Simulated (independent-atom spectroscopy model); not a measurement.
**TiAl₂O₅: photoelectron survey**

Material: TiAl₂O₅, density 3.723 g/cm³ (from a DFT-relaxed cell). Simulated survey. Each area is atoms × Dirac-Hartree-Slater cross section × dipole angular factor (unpolarised light) × TPP-2M mean free path, with flat transmission and tabulated elemental binding energies, so there are no chemical shifts. The TPP-2M gap parameter is set to 0, which shortens the paths if the solid is an insulator. Listed are full shells bound by more than 14 eV, with kinetic energy above 150 eV and area above 1 % of the strongest (a doublet is listed only if both partners pass the cuts on binding and kinetic energy, and then whole if its stronger partner passes 1 %); Auger lines and the 2s levels of N, O and F are left out, and shallow levels are bands in real solids.

Conditions: photon energy 1486.7 eV, 45° between source and analyser.

```
binding energy (eV)  assignment  relative intensity
               32.6       Ti 3p                 8.4
               58.7       Ti 3s                 4.4
               72.6       Al 2p                11.6
              117.8       Al 2s                13.7
              453.8    Ti 2p3/2                40.8
              460.2    Ti 2p1/2                21.0
              532.0        O 1s               100.0
              560.9       Ti 2s                22.0
```

**Question.** How do the shares of the listed intensity compare with the atomic fractions?

**Answer.** O: 45.1 % of the intensity, 62.5 % of the atoms; Ti: 43.5 % of the intensity, 12.5 % of the atoms; Al: 11.4 % of the intensity, 25.0 % of the atoms. Subshell cross sections and mean free paths differ from peak to peak.
